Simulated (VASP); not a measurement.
**TlCl: band structure with PBE**

Crystal: TlCl.

```xyz
2
Lattice="0.0000 3.2196 3.2196 3.2196 0.0000 3.2196 3.2196 3.2196 0.0000" Properties=species:S:1:pos:R:3 pbc="T T T"
Tl    0.0000    0.0000    0.0000
Cl    3.2196    3.2196    3.2196
```

The cell comes from a database or a generator and needn't be the stable form of this composition.

```
Program                : VASP 6.6.1
Task                   : band structure
Functional             : PBE
Potentials or basis    : VASP PAW PBE potentials, release 64 (Tl_d_GW, Cl_GW)
Cutoff                 : 900 eV
k mesh                 : 7 × 7 × 7
Occupations            : fermi-dirac, width 0.05 eV
Spin                   : no spin polarisation
Further INCAR settings : ALGO = Normal; EDIFF = 1e-07
```

```yaml
Pressure: 0.8 GPa
Band_gap_on_the_k_mesh: 2.72 eV, direct
Band_gap_along_the_path: 2.43 eV, direct
```

Levels at the corners of the path, in eV from the valence-band top:
| point | band 7 | band 8 | band 9 | band 10 | band 11 | band 12 | band 13 | band 14 | band 15 |
| --- | --- | --- | --- | --- | --- | --- | --- | --- | --- |
| Γ | -9.75 | -4.01 | -1.83 | -1.83 | -1.83 | 6.92 | 6.92 | 6.92 | 8.92 |
| X | -9.63 | -3.52 | -3.03 | -2.28 | -2.28 | 5.01 | 6.24 | 6.24 | 6.52 |
| X | -9.63 | -3.52 | -3.03 | -2.28 | -2.28 | 5.01 | 6.24 | 6.24 | 6.52 |
| W | -9.66 | -4.13 | -2.66 | -2.66 | -0.93 | 4.41 | 5.06 | 5.06 | 9.80 |
| W | -9.66 | -4.13 | -2.66 | -2.66 | -0.93 | 4.41 | 5.06 | 5.06 | 9.80 |
| K | -9.66 | -4.22 | -2.82 | -2.05 | -1.33 | 4.39 | 4.98 | 5.58 | 8.23 |
| K | -9.66 | -4.22 | -2.82 | -2.05 | -1.33 | 4.39 | 4.98 | 5.58 | 8.23 |
| Γ | -9.75 | -4.01 | -1.83 | -1.83 | -1.83 | 6.92 | 6.92 | 6.92 | 8.92 |
| Γ | -9.75 | -4.01 | -1.83 | -1.83 | -1.83 | 6.92 | 6.92 | 6.92 | 8.92 |
| L | -9.72 | -5.00 | -1.66 | -1.66 | 0.00 | 2.43 | 4.77 | 4.77 | 9.45 |
| L | -9.72 | -5.00 | -1.66 | -1.66 | 0.00 | 2.43 | 4.77 | 4.77 | 9.45 |
| U | -9.66 | -4.22 | -2.82 | -2.05 | -1.33 | 4.39 | 4.98 | 5.58 | 8.23 |
| U | -9.66 | -4.22 | -2.82 | -2.05 | -1.33 | 4.39 | 4.98 | 5.58 | 8.23 |
| W | -9.66 | -4.13 | -2.66 | -2.66 | -0.93 | 4.41 | 5.06 | 5.06 | 9.80 |
| W | -9.66 | -4.13 | -2.66 | -2.66 | -0.93 | 4.41 | 5.06 | 5.06 | 9.80 |
| L | -9.72 | -5.00 | -1.66 | -1.66 | 0.00 | 2.43 | 4.77 | 4.77 | 9.45 |
| L | -9.72 | -5.00 | -1.66 | -1.66 | 0.00 | 2.43 | 4.77 | 4.77 | 9.45 |
| K | -9.66 | -4.22 | -2.82 | -2.05 | -1.33 | 4.39 | 4.98 | 5.58 | 8.23 |
| U | -9.66 | -4.22 | -2.82 | -2.05 | -1.33 | 4.39 | 4.98 | 5.58 | 8.23 |
| X | -9.63 | -3.52 | -3.03 | -2.28 | -2.28 | 5.01 | 6.24 | 6.24 | 6.52 |

Run time: 2.1 min on 1 thread of Intel(R) Xeon(R) 6975P-C (Granite Rapids), on a shared host, peak memory 0.38 GiB.

Caveat: spin-orbit coupling is left out, which as a rule narrows the gap of such compounds by several tenths of an eV; the mesh misses the band edges, which the band path finds closer together.
